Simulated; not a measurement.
A plane-wave DFT run (scalar-relativistic PAW potentials unless the input names others): input and command.

```yaml
crystal:
  lattice:
    - [0.0, 3.2335611569, 3.170157997]
    - [3.1067548371, 0.0, 3.170157997]
    - [3.1067548371, 3.2335611569, 0.0]
  atoms:
    - { symbol: Be, position: [0.125, 0.125, 0.125] }
    - { symbol: Be, position: [0.625, 0.125, 0.125] }
    - { symbol: Be, position: [0.125, 0.125, 0.625] }
    - { symbol: Be, position: [0.125, 0.625, 0.125] }
    - { symbol: Ag, position: [0.5, 0.5, 0.5] }
    - { symbol: Ag, position: [0.75, 0.75, 0.75] }
basis:
  ecutwfc: 420
kpoints:
  mp_grid: { grid: [14, 14, 14] }
hamiltonian:
  xc: pbesol
scf:
  occupations: { method: fermi_dirac, width: 0.3 }
  n_extra_bands: 0
  max_iter: 75
output:
  forces: true
  eigenvalues: true
  stress: true
```

```bash
dft run input.yaml --threads 1 --pin off --max-ram 2560MiB --backend cpu --events-out ev --progress --plain --runs-dir out
```

What is wrong with this input?

The program refuses it, because of too few bands (scf.n_extra_bands: not typed → 0). Also changed, but not at fault: scf.occupations: {"method": "gaussian", "width": 0.15} → {"method": "fermi_dirac", "width": 0.3}. With the sound run's settings it is accepted.

Abridged log:
```
Error: inconsistent input (scf.n_extra_bands, scf.occupations.method): n_bands = 23 leaves no empty band above the 23 bands per channel that the deck's 46 electrons occupy, and the occupations search for the Fermi level (a smearing at a finite width, or tetrahedra): a level found among occupied bands alone can fill a metal as an insulator; raise scf.n_extra_bands until at least 24 bands are solved (omitted, it auto-derives to 31) (see scf.n_extra_bands in the input reference)
```